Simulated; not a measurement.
**Na2CdCl4: 37Cl NMR of the central transition**

Cell: a Materials Project structure (computed, not necessarily an observed phase).

```cif
data_Na2CdCl4
_symmetry_space_group_name_H-M 'Pbam'
_symmetry_Int_Tables_number 55
_cell_length_a 7.0048
_cell_length_b 11.9426
_cell_length_c 3.9302
_cell_angle_alpha 90.000
_cell_angle_beta 90.000
_cell_angle_gamma 90.000
loop_
_atom_site_label
_atom_site_type_symbol
_atom_site_symmetry_multiplicity
_atom_site_Wyckoff_symbol
_atom_site_fract_x
_atom_site_fract_y
_atom_site_fract_z
Na Na 4 h 0.0880 0.6835 0.5000
Cd Cd 2 a 0.5000 0.5000 0.0000
Cl7 Cl 4 h 0.7480 0.5438 0.5000
Cl9 Cl 4 g 0.1259 0.2044 0.0000
```

One atom of each set is listed.

The numbers come from a DFT calculation (r2SCAN, plane waves and PAW, scalar-relativistic, 500 eV cutoff, Γ-centred 4×3×7 k-points, Fermi–Dirac smearing 0.02 eV).

37Cl has I = 3/2 and Q = -63.93 mb (Pyykkö 2018); at 21.1 T its Larmor frequency is ν₀ = 73.4 MHz. Only the quadrupole interaction is simulated: positions count from each site's isotropic chemical shift, and shift anisotropy, dipolar and J coupling are left out.

Simulated pattern of one Cl site (static powder, Gaussian broadening 7 kHz):

(offset (kHz), height): (-118.4, 0), (-113.6, 2), (-108.9, 17), (-104.1, 41), (-99.3, 49), (-94.6, 52), (-89.8, 54), (-85.1, 57), (-80.3, 61), (-75.5, 66), (-70.8, 73), (-66.0, 87), (-61.2, 100), (-56.5, 89), (-51.7, 75), (-47.0, 68), (-42.2, 63), (-37.4, 60), (-32.7, 58), (-27.9, 57), (-23.1, 56), (-18.4, 55), (-13.6, 54), (-8.9, 54), (-4.1, 54), (0.7, 50), (5.4, 44), (10.2, 45), (14.9, 47), (19.7, 51), (24.5, 56), (29.2, 65), (34.0, 83), (38.8, 98), (43.5, 75), (48.3, 56), (53.0, 42), (57.8, 16), (62.6, 2), (67.3, 0)

Problem. Which |C_Q| and η does the pattern imply?

Solution. The pattern spans 164 kHz before broadening and its centre of gravity is at -25.9 kHz, which fixes P_Q; the places of the horns and steps fix η. That gives P_Q = 8.72 MHz, |C_Q| = 8.62 MHz and η = 0.28, the values that the calculation gives site Cl7 (2 Cd at 2.67 Å, 2 Na at 2.91–2.95 Å). The other sites have |C_Q| = 7.87 MHz. The sign of C_Q can't be read from the pattern.

Without spin–orbit coupling (the program notes it for Cd) the gradients can shift by some per cent, and by up to a factor of two, as the program warns.

Timing: the run behind this (14 atoms in its input) took 2 min on one thread of Arm Neoverse V1. Command: `dft run input.yaml --threads 1 --pin off --max-ram 2560MiB --backend cpu --events-out ev --progress --plain --runs-dir out`. The host was shared, and the program was a development build.
